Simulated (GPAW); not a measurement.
Runs of GPAW 26.7.0 on BN. The structure is cubic, space group F-43m (No. 216). Conventional cell: a = 3.626 Å, b = 3.626 Å, c = 3.626 Å, α = 90.00°, β = 90.00°, γ = 90.00°. N (site symmetry -43m) has 4 B at 1.57 Å as nearest neighbours. B (site symmetry -43m) has 4 N at 1.57 Å as nearest neighbours. The cell is a database's computed one.

```tsv
level	potentials or basis	eigensolver	gap on the mesh (eV)	pressure (GPa)	relaxed volume (Å³/atom)
RPBE	the program's PAW data sets (release 1.2.1) made for this functional, pw	-	4.56	0.0	6.03
revPBE	the program's PAW data sets (release 1.2.1) made for this functional, pw	-	(b)	0.0	6.01
LDA	the program's PAW data sets (release 1.2.1) made for this functional, pw	-	4.47	0.4	5.71
r2SCAN	GPAW PAW data sets (gpaw-data 1.2.1), pw	-	5.09	0.1	5.86
PBEsol	PAW data sets generated in the run's folder for this functional, pw	-	4.38	0.1	5.84
BLYP	PAW data sets generated in the run's folder for this functional, pw	davidson	4.91	0.1	(a)
```

Alike in all rows: task relaxation of cell and atoms; no spin polarisation; cell relaxed; k mesh 13 × 13 × 13; cutoff (eV) 800; smearing fermi-dirac 0.05 eV.

Question: Fill in the values left out.

Answer: (a) 6.04; (b) 4.55.

Caveats: the real-space grid changes only in steps as the cell moves; an odd mesh through Γ misses points on the zone boundary, where band edges often lie; the PAW data sets were made with another functional, which shifts forces and pressure a little (some runs).

Runs at the PBE level aren't shown here.

Wall time of the runs with 2 atoms in the input: BLYP cell relaxation, 29 s; revPBE cell relaxation, 30 s; RPBE cell relaxation, 31 s; LDA cell relaxation, 32 s; PBEsol cell relaxation, 32 s; r2SCAN cell relaxation, 2.3 min. They ran on one thread of Arm Neoverse V2. This isn't a like-for-like benchmark. The hosts were shared with other jobs, which can slow a run.
